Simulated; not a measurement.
# PIr2 (P1): convergence with k mesh

Aim: find how far k mesh must go before the results for PIr2 settle, at PBEsol. This setting moves, with any that are tied to it; all else stays.

All numbers are computed with an electronic-structure code; they aren't measurements. Logs are shortened: lines on timing, memory, paths and dates and some standing lists are left out, and cuts for length are marked.

**1. The cell of the first run**

The typed cell holds 3 atoms: a = 3.914 Å, b = 3.914 Å, c = 3.914 Å, α = 60.00°, β = 60.00°, γ = 60.00°.

The cell isn't the ideal one: atoms moved at random, drawn with an rms of 0.05 Å.

**2. With k mesh 3 × 3 × 3**

Contents of input.yaml:

```yaml
crystal:
  lattice:
    - [0.0, 2.7675, 2.7675]
    - [2.7675, 0.0, 2.7675]
    - [2.7675, 2.7675, 0.0]
  atoms:
    - { symbol: Ir, position: [0.749302, 0.748176, 0.759709] }
    - { symbol: Ir, position: [0.237669, 0.252063, 0.259199] }
    - { symbol: P, position: [0.007198, -0.0091, 0.01268] }
hamiltonian:
  xc: pbesol
  pseudopotentials: { kind: paw, level: accurate }
kpoints:
  mp_grid: { grid: [3, 3, 3] }
scf:
  occupations: { method: cold, width: 0.05 }
output:
  forces: true
  stress: true
  eigenvalues: true
```

Potentials or basis: built-in PAW earlier set.

On the command line:

```bash
dft run input.yaml --threads 2 --pin off --max-ram 5632MiB --backend cpu --events-out ev --progress --plain --runs-dir out
```

Output:

```text
Warning: RAYON_NUM_THREADS=2 ignored (pool sized by the plan → 2); use --threads N
Engine: dft, aarch64-unknown-linux-gnu
Pseudopotentials: kind: paw, level: accurate
Pseudopotential: Ir, paw, valence charge 31, recommended cutoff 740 eV (high), Ir.paw
Pseudopotential: P, paw, valence charge 5, recommended cutoff 510 eV (normal), P.paw#accurate
Functional definition: PBEsol
  exchange = pbesol_x
  correlation = pbesol_c
Crystal: 3 atoms, lattice volume = 42.393 Å³
Basis set: ecut = 740 eV, 1917 PW (Γ), exchange–correlation on 72×72×72 points (8 copies of the dense FFT grid, shifted against one another)
Bands: 41, of which v1, the nominal top of the filled ones, is band 34 counted from 1 (33 counted from 0)
Symmetry: 1 space group operations
Space group: P1 (ITA 1), of the structure as read, at distance tolerance 3.5e-5 Å
k-points: 14 of 27 (time reversal used)
Non-local potential: Ir, projectors of the file, l = 0: 3, l = 1: 2, l = 2: 2, l = 3: 3
Non-local potential: P, projectors of the file, l = 0: 3, l = 1: 3, l = 2: 2, l = 3: 1
PAW form: soft (Blöchl's): semilocal exchange-correlation on the pseudo side does not see the compensation charge
PAW frozen core: Ir, regenerated for the run's functional, and the local potential with it (the file was generated under x = pbe(κ = 0.804, μ = 0.2195149727645171), c = pbe(β = 0.06672455060314922))
PAW frozen core: P, regenerated for the run's functional, and the local potential with it (the file was generated under x = pbe(κ = 0.804, μ = 0.2195149727645171), c = pbe(β = 0.06672455060314922))
[... 27 lines left out ...]
  E_kinetic    = 1820.324250
  E_local      = -25824.491377  (includes V_loc(G=0)·N_el)
  E_nonlocal   = 3346.697062
  E_hartree    = 8889.824775
  E_xc         = -778.932337
  E_vxc        = -833.014585  (∫ρ·V_xc dr)
  E_paw        = -15992.819404  (= ΣΔE_a, less E_core_relax)
  E_vpaw       = 2649.737082  (= ΣTr[D̂ρ^β], less what the cores' own moments, if any, meet on the grid)
  E_core_relax = -0.000224  (the energy of the cores' relaxation)
  E_aug_tail   = 0.000015  (compensation charges beyond the density's cutoff)
  E_ewald      = -14981.112033
  E_core_change = 3.142712  (= ΣΔE_core)
  E_smearing   = -0.002022  (= −TS)
  E_closure    = -0.000000  (closes the sum)
  Σ components = -43517.368582   (vs F -43517.368582, Δ=0.00e0)
--- Forces (eV/Å), atoms counted from 1 ---
  atom   1  Ir     0.04885101    -0.22792723    -0.23649183
  atom   2  Ir    -0.21084728     0.76448149     0.36103528
  atom   3  P      0.16199602    -0.53654414    -0.12453989
  max |Σ_I F_I| component: 1.01e-5 eV/Å
--- Stress (GPa, compression-positive) ---
        1.191137       0.617046       1.032780
        0.617047       1.225447      -0.308112
        1.032780      -0.308113       1.292696
  P = ⅓ Tr σ = 1.2364 GPa (12.364 kbar)
--- Band table (eV; the first three rows and the last of 14) ---
  k-point 0: bands = ["-68.5626", "-68.5102", "-32.8367", "-32.8362", "-32.8357", "-32.8326", "-32.8315", "-32.8303", "-32.8071", "-32.8030", "-32.8016", "-32.7962", "-32.7912", "-32.7897", "-32.7556", "-32.7533", "-25.5347", "-25.5321", "-25.5302", "-25.2472", "-25.2447", "-25.2402", "9.2388", "16.0707", "16.0946", "16.1662", "17.7365", "17.7488", "23.0876", "23.1643", "23.1828", "24.1485", "25.3127", "25.3191", "28.0239", "28.1421", "28.2199", "28.6651", "28.7256", "28.8428"]
  k-point 1: bands = ["-68.5494", "-68.5232", "-32.8362", "-32.8357", "-32.8349", "-32.8333", "-32.8320", "-32.8306", "-32.8071", "-32.8030", "-32.8014", "-32.7964", "-32.7913", "-32.7898", "-32.7554", "-32.7534", "-25.4726", "-25.4706", "-25.4667", "-25.3247", "-25.3172", "-25.3104", "10.3840", "15.8841", "16.9146", "16.9179", "18.9081", "18.9885", "21.2452", "21.4854", "21.6424", "22.2559", "22.4227", "22.7291", "26.7012", "28.0738", "28.1666", "30.3857", "31.4170", "31.6325"]
  k-point 2: bands = ["-68.5494", "-68.5232", "-32.8362", "-32.8358", "-32.8349", "-32.8333", "-32.8320", "-32.8306", "-32.8070", "-32.8030", "-32.8014", "-32.7965", "-32.7913", "-32.7898", "-32.7554", "-32.7534", "-25.4769", "-25.4686", "-25.4643", "-25.3257", "-25.3174", "-25.3094", "10.3911", "15.8698", "16.9293", "16.9328", "18.9246", "18.9923", "21.2479", "21.4617", "21.6065", "22.2599", "22.4370", "22.6836", "26.7169", "28.0476", "28.1147", "30.4424", "31.4450", "31.6579"]
  k-point 13: bands = ["-68.5385", "-68.5339", "-32.8374", "-32.8365", "-32.8352", "-32.8325", "-32.8315", "-32.8296", "-32.8072", "-32.8028", "-32.8013", "-32.7965", "-32.7915", "-32.7896", "-32.7553", "-32.7535", "-25.6020", "-25.4967", "-25.4883", "-25.3038", "-25.2923", "-25.1919", "11.1760", "16.0188", "16.6024", "17.8073", "18.8508", "19.5287", "19.9344", "21.0698", "21.2406", "21.7231", "22.3951", "22.7706", "25.7074", "26.0611", "28.7996", "32.1396", "32.4258", "33.0180"]
```

It took 3.4 s on 2 threads of Arm Neoverse V2, shared host; peak memory 0.33 GiB.

Results:

```
Free energy            : -43517.3686 eV
Pressure               : 1.2 GPa
Largest force          : 0.871 eV/Å
Band gap on the k mesh : none (metal or under the smearing width)
```

**3. With k mesh 4 × 4 × 4**

input.yaml: that of step 2 with these lines changed.

```diff
@@ -13,3 +13,3 @@
 kpoints:
-  mp_grid: { grid: [3, 3, 3] }
+  mp_grid: { grid: [4, 4, 4] }
 scf:
```

Potentials or basis: built-in PAW earlier set.

On the command line:

```bash
dft run input.yaml --threads 2 --pin off --max-ram 5632MiB --backend cpu --events-out ev --progress --plain --runs-dir out
```

It took 7.2 s on 2 threads of Arm Neoverse V2, shared host; peak memory 0.38 GiB.

What came out:

```yaml
Free_energy: -43517.4069 eV
Pressure: 0.1 GPa
Largest_force: 0.706 eV/Å
Band_gap_on_the_k_mesh: none (metal or under the smearing width)
```

**4. With k mesh 5 × 5 × 5**

input.yaml: that of step 3 with these lines changed.

```diff
@@ -13,3 +13,3 @@
 kpoints:
-  mp_grid: { grid: [4, 4, 4] }
+  mp_grid: { grid: [5, 5, 5] }
 scf:
```

On the command line:

```bash
dft run input.yaml --threads 2 --pin off --max-ram 5632MiB --backend cpu --events-out ev --progress --plain --runs-dir out
```

It took 14 s on 2 threads of Arm Neoverse V2, shared host; peak memory 0.44 GiB.

What came out:

```
Free energy            : -43517.3163 eV
Pressure               : 0.4 GPa
Largest force          : 0.623 eV/Å
Band gap on the k mesh : none (metal or under the smearing width)
```

**5. With k mesh 6 × 6 × 6**

input.yaml: that of step 4 with these lines changed.

```diff
@@ -13,3 +13,3 @@
 kpoints:
-  mp_grid: { grid: [5, 5, 5] }
+  mp_grid: { grid: [6, 6, 6] }
 scf:
```

On the command line:

```bash
dft run input.yaml --threads 2 --pin off --max-ram 5632MiB --backend cpu --events-out ev --progress --plain --runs-dir out
```

It took 23 s on 2 threads of Arm Neoverse V2, shared host; peak memory 0.54 GiB.

What came out:

| Item | Value |
| --- | --- |
| Free energy | -43517.3533 eV |
| Pressure | 0.4 GPa |
| Largest force | 0.770 eV/Å |
| Band gap on the k mesh | none (metal or under the smearing width) |

**6. With k mesh 8 × 8 × 8**

input.yaml: that of step 5 with these lines changed.

```diff
@@ -13,3 +13,3 @@
 kpoints:
-  mp_grid: { grid: [6, 6, 6] }
+  mp_grid: { grid: [8, 8, 8] }
 scf:
```

Potentials or basis: built-in PAW earlier set.

On the command line:

```bash
dft run input.yaml --threads 2 --pin off --max-ram 5632MiB --backend cpu --events-out ev --progress --plain --runs-dir out
```

It took 56 s on 2 threads of Arm Neoverse V2, shared host; peak memory 0.88 GiB.

Results (log left out):

```yaml
Free_energy: -43517.3773 eV
Pressure: 0.2 GPa
Largest_force: 0.776 eV/Å
Band_gap_on_the_k_mesh: none (metal or under the smearing width)
```

**7. With k mesh 9 × 9 × 9**

input.yaml: that of step 6 with these lines changed.

```diff
@@ -13,3 +13,3 @@
 kpoints:
-  mp_grid: { grid: [8, 8, 8] }
+  mp_grid: { grid: [9, 9, 9] }
 scf:
```

On the command line:

```bash
dft run input.yaml --threads 2 --pin off --max-ram 5632MiB --backend cpu --events-out ev --progress --plain --runs-dir out
```

Wall time 80 s (2 threads of Arm Neoverse V2, shared host); peak memory 1.1 GiB.

The run converged. Its results:

```yaml
Free_energy: -43517.3861 eV
Pressure: 0.2 GPa
Largest_force: 0.747 eV/Å
Band_gap_on_the_k_mesh: none (metal or under the smearing width)
```

**8. With k mesh 11 × 11 × 11**

input.yaml: that of step 7 with these lines changed.

```diff
@@ -13,3 +13,3 @@
 kpoints:
-  mp_grid: { grid: [9, 9, 9] }
+  mp_grid: { grid: [11, 11, 11] }
 scf:
```

On the command line:

```bash
dft run input.yaml --threads 2 --pin off --max-ram 5632MiB --backend cpu --events-out ev --progress --plain --runs-dir out
```

It took 2.4 min on 2 threads of Arm Neoverse V2, shared host; peak memory 1.8 GiB.

It converged, with:

```
Free energy            : -43517.3815 eV
Pressure               : 0.2 GPa
Largest force          : 0.748 eV/Å
Band gap on the k mesh : none (metal or under the smearing width)
```

**9. With k mesh 14 × 14 × 14**

input.yaml: that of step 8 with these lines changed.

```diff
@@ -13,3 +13,3 @@
 kpoints:
-  mp_grid: { grid: [11, 11, 11] }
+  mp_grid: { grid: [14, 14, 14] }
 scf:
```

Potentials or basis: built-in PAW earlier set.

On the command line:

```bash
dft run input.yaml --threads 2 --pin off --max-ram 5632MiB --backend cpu --events-out ev --progress --plain --runs-dir out
```

It took 5 min on 2 threads of Arm Neoverse V2, shared host; peak memory 3.4 GiB.

It converged, with:

```
Free energy            : -43517.3813 eV
Pressure               : 0.2 GPa
Largest force          : 0.761 eV/Å
Band gap on the k mesh : none (metal or under the smearing width)
```

**10. Result**

```tsv
k mesh	energy less the tightest run, at zero smearing (meV/atom)	pressure (GPa)	largest force (eV/Å)	SCF cycles	CPU time (s)	peak memory (GiB)
3 × 3 × 3	4.48	1.24	0.871	8	6.4	0.33
4 × 4 × 4	-8.32	0.13	0.706	8	14	0.38
5 × 5 × 5	21.60	0.42	0.623	8	27	0.44
6 × 6 × 6	9.40	0.42	0.770	8	45	0.54
8 × 8 × 8	1.22	0.20	0.776	8	110	0.88
9 × 9 × 9	-1.59	0.15	0.747	9	160	1.1
11 × 11 × 11	-0.04	0.22	0.748	9	290	1.8
14 × 14 × 14	0.00	0.16	0.761	9	590	3.4
```

Against the tightest run, the energy stays within 1 meV/atom from 11 × 11 × 11 on; the pressure stays within 0.1 GPa from 8 × 8 × 8 on. Not settled before the last step: the largest force (to 0.005 eV/Å). Meshes of other sizes hit other points, so gaps and Fermi surfaces needn't settle smoothly. The tightest run that finished is the yardstick and may itself not be fully converged.

Caveats: the PAW data sets come from PBE, with cores solved anew for the run's functional, which leaves a small shift of forces and pressure.
